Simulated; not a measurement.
Input of a run:

Contents of input.yaml:

```yaml
crystal:
  lattice:
    - [3.6851279116, 0.0, 0.0]
    - [-1.8425639558, 3.1914143876, 0.0]
    - [0.0, 0.0, 6.6347506049]
  atoms:
    - { symbol: Te, position: [0.6666666667, 0.3333333333, 0.25166794] }
    - { symbol: Se, position: [0.3333333333, 0.6666666667, 0.76961768] }
    - { symbol: Ti, position: [0.0, 0.0, 0.97871539] }
hamiltonian:
  xc: pbesol
  pseudopotentials: { kind: paw }
  hubbard: { sites: [{ species: Ti, l: d, u_eff: 3.0 }] }
kpoints:
  mp_grid: { grid: [8, 8, 4] }
  band_path:
    path:
      - [[0.0, 0.0, 0.0], [0.5, 0.0, 0.0], [0.3333333333, 0.3333333333, 0.0], [0.0, 0.0, 0.0], [0.0, 0.0, 0.5], [0.5, 0.0, 0.5], [0.3333333333, 0.3333333333, 0.5], [0.0, 0.0, 0.5]]
      - [[0.5, 0.0, 0.5], [0.5, 0.0, 0.0]]
      - [[0.3333333333, 0.3333333333, 0.0], [0.3333333333, 0.3333333333, 0.5]]
    npoints: 14
scf:
  occupations: { method: fermi_dirac, width: 0.05 }
  n_extra_bands: 7
output:
  forces: true
  stress: true
  eigenvalues: true
  fatbands: false
```

Potentials or basis: built-in PAW.

Run with:

```sh
$ dft run input.yaml --threads 2 --pin off --max-ram 5632MiB --backend cpu --events-out ev --progress --plain --runs-dir out
```

Task: What does it give for the band gap on the k mesh?

Result: None (metal or under the smearing width).

Task: Predict the pressure.

Result: -0.5 GPa.

Task: Predict the largest force.

Result: 0.170 eV/Å.

Forces on the atoms (eV/Å):
```
Te   0.000  0.000 -0.023
Se   0.000  0.000 -0.147
Ti   0.000  0.000  0.170
```

Caveat: spin-orbit coupling is left out, which moves the levels of the heavy elements; this functional lacks dispersion, which binds the layers, so the pressure and a relaxed spacing across them are unreliable; U without spin polarisation on a metal has little footing; the PAW data sets come from PBE, with cores solved anew for the run's functional, which leaves a small shift of forces and pressure.

Cost: the PBEsol+U band structure behind this (3 atoms in its input) took 15 s of wall time on 2 threads of Arm Neoverse V1, with a peak memory of 0.54 GiB. The host was shared, and the program was a development build.
